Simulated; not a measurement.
## MoPt₂: enthalpy against pressure

MoPt₂, Immm, a = 2.745 Å, b = 3.933 Å, c = 8.263 Å. The structure is a COD entry; whether it is the stable form wasn't checked. The program: PBEsol, PAW, 420 eV, Γ-centred 18×18×18 mesh on 3 atoms, Gaussian smearing 0.10 eV; no spin polarisation. Cell and atoms are relaxed at each pressure, and no other structure is tried, so the rows at high pressure may lie past a change of phase. y is the enthalpy over the state at zero pressure; there V0 = 14.867 Å³/atom. The pressures are the targets, met within 0.05 GPa.

```
P (GPa) y (eV/atom)
   -1.0      -0.0929
    0.0       0.0000
    1.0       0.0926
    4.0       0.3688
   12.0            ?
   25.0       2.2370
   50.0       4.3439
   90.0       7.5208
```

Q: Fit y = c1 P + c2 P² + c3 P³ to the other rows, say what c1 and c2 mean, and predict the missing value.

A: Least squares on the rows shown. y = 0.092533 P − 0.00013002 P² + 3.3750×10⁻⁷ P³. Since dH/dP = V, c1 is V0: 0.092533 eV/GPa × 160.2 = 14.824 Å³ against 14.867; c2 = −V0/(2B0) gives B0 = 356 GPa, where a Birch–Murnaghan fit to the volumes of the same runs (not shown) gives 306 GPa: a cubic over this range folds the higher terms into c2. At P = 12.0 the fit asked for gives 1.0923 eV/atom. The run gave 1.0930 eV/atom, so the fit is 0.0007 eV/atom too low, within twice the rms miss on the fitted rows (0.0004 eV/atom).

The mesh isn't the same in all rows (18×18×18, 20×20×20). Spin–orbit coupling is left out, which can shift energies with elements as heavy as these.

Cost: 8 of the runs behind this (inputs of 3 atoms) took 80 s to 3.5 min of wall time each (median 2.4 min), on 1 to 2 threads of Intel Xeon 6975P-C (Granite Rapids) or Intel Xeon Platinum 8488C (Sapphire Rapids). Among them: PBEsol cell relaxation, 80 s on 2 threads. Launch command of the longest: `dft run input.yaml --threads 1 --pin off --max-ram 2560MiB --backend cpu --events-out ev --progress --plain --runs-dir out`. The hosts were shared, and the program was a development build.
